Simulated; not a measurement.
**LiC$_{6}$ (P6/mmm): electronic heat capacity and spin susceptibility from the density of states**

These are results of an electronic-structure code, DFT r2SCAN, scalar-relativistic, plane waves, PAW, not measurements.

Cutoff 500 eV; k points 12×12×10 on the computed 7-atom cell (Γ-centred); Gaussian smearing, width 0.10 eV; no spin polarisation.

Relaxed cell: P6/mmm, a = 4.306 Å, b = 4.306 Å, c = 3.681 Å, α = 90.00°, β = 90.00°, γ = 120.00°, 7 atoms in the primitive cell. Whether it is the stable form of this composition wasn't checked.

The density of states at the Fermi level is 1.067 states/eV in the cell of 7 atoms (1 formula unit; both spins, tetrahedra on a 18×18×15 mesh).

Problem. What Sommerfeld coefficient and Pauli susceptibility does this give?

Solution. Per formula unit N(E_F) = 1.067 states/eV. γ = (π²/3) k_B² N(E_F) N_A = 2.357 mJ/(mol K²) per state/eV, so γ = 2.5 mJ/(mol K²), a mole of formula units. χ_P = μ_B² N(E_F) N_A = 3.23×10⁻⁵ emu/mol per state/eV gives 3.4×10⁻⁵ emu/mol. This is the bare band result: a measured γ of the same phase is as a rule larger by a factor 1 + λ from phonons and spin fluctuations, the spin part of χ is larger by the Stoner factor, and a measured χ also holds orbital and core terms. N(E_F) at one energy is sensitive to the mesh where the density of states has sharp peaks.

Timing: a run of the r2SCAN single point behind this (7 atoms in its input) took 46 s on 2 threads of Arm Neoverse V2, with a peak memory of 0.68 GiB. Command: `dft run input.yaml --threads 2 --pin off --max-ram 5120MiB --backend cpu --events-out ev --progress --plain --runs-dir out`. The host was shared, so the time is rough. The program was a development build.
